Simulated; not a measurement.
## HfPd: what symmetry allows forces and stress to be

```
CELL_PARAMETERS angstrom
1.64046 -5.14903 0.00000
1.64046 5.14903 0.00000
0.00000 0.00000 4.34850
ATOMIC_POSITIONS crystal
Hf 0.83564 0.16436 0.75000
Hf 0.14251 0.85749 0.25000
Pd 0.58915 0.41085 0.75000
Pd 0.41085 0.58915 0.25000
```

Method: DFT PBE, scalar-relativistic, plane waves, PAW.

Cutoff 420 eV; k points 12×12×8 on the computed 4-atom cell (Γ-centred); Gaussian smearing, width 0.10 eV; no spin polarisation.

This distorted cell has space group Amm2, with 4 operations.

Task: Without a calculation: in which directions can each atom feel a force?

Result: A force must be left unchanged by every operation that keeps its atom in place, so it lies in the space that those operations leave fixed. Atoms that the group maps onto each other feel forces of one size.
```
atom site symmetry operations at the site equivalent to atom allowed force (Cartesian)
 Hf1            mm2                       4                   1   along (0.00, 1.00, 0.00)
 Hf2            mm2                       4                   2   along (0.00, 1.00, 0.00)
 Pd3            mm2                       4                   3   along (0.00, 1.00, 0.00)
 Pd4            mm2                       4                   4   along (0.00, 1.00, 0.00)
```

That leaves 4 independent force components of 12, tied by 1 condition that the forces sum to zero, so 3 remain. A relaxation in this cell that keeps the symmetry moves the atoms in these directions alone.

Task: And the stress tensor?

Result: It must be invariant under the point group, which leaves 3 independent components: yz, xz, xy vanish.

Task: Do the computed values obey this?

Result: Yes. Forces (eV/Å):
```
Hf1  0.000 -1.621  0.000
Hf2  0.000  0.327  0.000
Pd3  0.000  1.141  0.000
Pd4  0.000  0.153  0.000
```

Stress (GPa, compression positive, xx yy zz yz xz xy): 2.40 6.11 5.15 0.00 0.00 0.00. The program imposes the same operations on density, forces and stress, so this confirms the analysis and is no independent test of the calculation.

Spin–orbit coupling is left out, which can shift energies with elements as heavy as these.

Run time: the PBE single point behind this (4 atoms in its input) needed 51 s of wall time on one thread (processor not recorded). The program was a development build.
